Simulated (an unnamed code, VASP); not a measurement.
**Two plane-wave programs on AlH3**

The input INCAR:

```
PREC = Accurate
ENCUT = 520
EDIFF = 1E-6
ISMEAR = 0
SIGMA = 0.0136
LREAL = False
LASPH = True
NELM = 60
ALGO = Normal
ISIF = 2
LWAVE = False
LCHARG = False
GGA = PE
NBANDS = 16
```

File KPOINTS:

```
Automatic mesh
0
Gamma
  5 5 5
```

Contents of POSCAR:

```
AlH3
1.0
    4.2625930000      0.0000000000      0.0000000000
   -2.1312960000      3.6915140000      0.0000000000
   -2.1312960000      1.2305050000      3.7795600000
Al H
2 6
Direct
    0.0000000000      0.0000000000      0.0000000000
    0.5000000000      0.5000000000      0.5000000000
    0.8800000000      0.7500000000      0.7500000000
    0.2500000000      0.3800000000      0.7500000000
    0.6200000000      0.1200000000      0.7500000000
    0.1200000000      0.2500000000      0.2500000000
    0.7500000000      0.6200000000      0.2500000000
    0.3800000000      0.8800000000      0.2500000000
```

Input for the unnamed code:

```yaml
crystal:
  lattice:
    - [4.262593, 0.0, 0.0]
    - [-2.131296, 3.691514, 0.0]
    - [-2.131296, 1.230505, 3.77956]
  atoms:
    - { symbol: Al, position: [0.0, 0.0, 0.0] }
    - { symbol: Al, position: [0.5, 0.5, 0.5] }
    - { symbol: H, position: [0.88, 0.75, 0.75] }
    - { symbol: H, position: [0.25, 0.38, 0.75] }
    - { symbol: H, position: [0.62, 0.12, 0.75] }
    - { symbol: H, position: [0.12, 0.25, 0.25] }
    - { symbol: H, position: [0.75, 0.62, 0.25] }
    - { symbol: H, position: [0.38, 0.88, 0.25] }
  symmetry: { tolerance: 0.0003 }
kpoints:
  mp_grid: { grid: [5, 5, 5], shift: [0, 0, 0] }
magnetization:
  spin_polarized: false
scf:
  occupations: { method: gaussian, width: 0.0136 }
hamiltonian:
  pseudopotentials: { kind: paw }
  xc: pbe
basis:
  ecutwfc: 420
output:
  forces: true
  stress: true
  eigenvalues: true
```

Alike in both runs: task single point; functional PBE; k mesh 5 × 5 × 5; occupations gaussian, width 0.0136 eV; no spin polarisation.

```csv
,VASP,unnamed code
version,VASP 6.6.1,unnamed code
potentials or method,"VASP PAW PBE potentials, release 64 (Al, H)",PAW plane waves
plane-wave cutoff (eV),520,420
valence electrons in the cell,12,12
```

```tsv
	VASP	unnamed code	unnamed code less VASP
gap on the k mesh at the Fermi level (eV)	3.18	3.19	+0.011
pressure (GPa)	12.2	12.5	+0.27
rms of the force components (eV/Å)	0.180	0.180	+0.0005
```

Atom by atom the forces differ by 0.000 eV/Å (rms over components). The functional is the same, so the differences come from potentials, cutoffs and numerics.

Caveats: an odd mesh through Γ misses points on the zone boundary, where band edges often lie. Expect the measured gap to be larger: semilocal functionals such as PBE lack the derivative discontinuity.

How long it took:

- unnamed code: 0.4 s of wall time on 1 thread of an AMD EPYC 9B45 (Zen 5), started by `dft run input.yaml --threads 1 --pin off --max-ram 2560MiB --backend cpu --events-out ev --progress --plain --runs-dir out`.

Each run was timed once on a host shared with other jobs, which can slow it. A run may also have computed things that aren't shown. The unnamed code was a development build.
